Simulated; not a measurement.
**Trial structures of NiPt: starts and ends**

The calculation used DFT PBE, scalar-relativistic, plane waves, PAW. Settings: cutoff 420 eV, Γ-centred meshes spaced at most about 0.3 Å⁻¹, and about 0.25 Å⁻¹ or finer for metals (2π included), Gaussian smearing. Collinear spin in cells that started with moments and kept them past the coarse steps, no spin elsewhere.

Each guess was relaxed in cell and atoms at zero pressure, within the symmetry of its start. Temperature and zero-point effects are left out. Coordination counts all near atoms (those within 1.25 times the shortest distance at each site).

```tsv
guess	made from	start group	V start (Å³/atom)	end group	V end (Å³/atom)	coordination at the end	gap on mesh (eV)	largest moment (μB)	E over the lowest end (meV/atom)
1	random cell	P6/mmm	13.2	?	?	?	?	?	?
2	WN type	Fm-3m	10.6	Fm-3m (rock salt)	15.2	Ni 6, Pt 6	0	0.5	581
3	random cell	F-43m	12.8	F-43m (zinc blende)	20.1	Ni 4, Pt 4	0	1.0	1057
4	a Materials Project cell	P4/mmm	13.1	P4/mmm (CuAu (L1_0))	13.4	Ni 12, Pt 12	0	0.8	0
```

Guess 1 as it starts:

```
Ni Pt
1.0
     2.67331    0.00000    0.00000
    -1.33666    2.31516    0.00000
     0.00000    0.00000    4.27315
Ni Pt
1 1
Direct
  0.00000 0.00000 0.50000
  0.00000 0.00000 0.00000
```

Question: Fill in the missing row: what does this guess relax into, and where does it rank?

Answer: It ends in space group P6/mmm (No. 191), with a = 2.626 Å, c = 5.008 Å, 15.0 Å³/atom and no gap, with moments up to 0.6 μB. It lies 0.46 eV/atom over the lowest end, above guess 4 and below guess 2. Counting all near atoms, this end has Ni 8, Pt 8 and the lowest (guess 4) has Ni 12, Pt 12.

```
CELL_PARAMETERS angstrom
2.62633 0.00000 0.00000
-1.31316 2.27447 0.00000
0.00000 0.00000 5.00788
ATOMIC_POSITIONS crystal
Ni 0.00000 0.00000 0.50000
Pt 0.00000 0.00000 0.00000
```

Energies over the elements count from the elements' standard structures at the same level, with no fitted energy shifts.

Question: Is the lowest end bound against the elements?

Answer: Yes: its formation energy is −0.09 eV/atom. A negative formation energy is needed for stability but isn't enough: competing phases decide.

Spin–orbit coupling, which can matter for Pt, is left out. The magnetic state reached may not be the lowest. Cells relaxed within their symmetry can be saddle points. Some types were kept out of the candidates beforehand, so the set may lack a known form.

Time and hardware: 4 of the runs behind this (PBE cell relaxation; inputs of 2 atoms) took 80 s to 5.4 min of wall time each, on one thread of Intel Xeon Platinum 8259CL (Skylake/Cascade Lake). Launch command: `dft run input.yaml --threads 1 --pin off --max-ram 2560MiB --backend cpu --events-out ev --progress --plain --runs-dir out`. The hosts were shared, so the times are rough. The program was a development build.
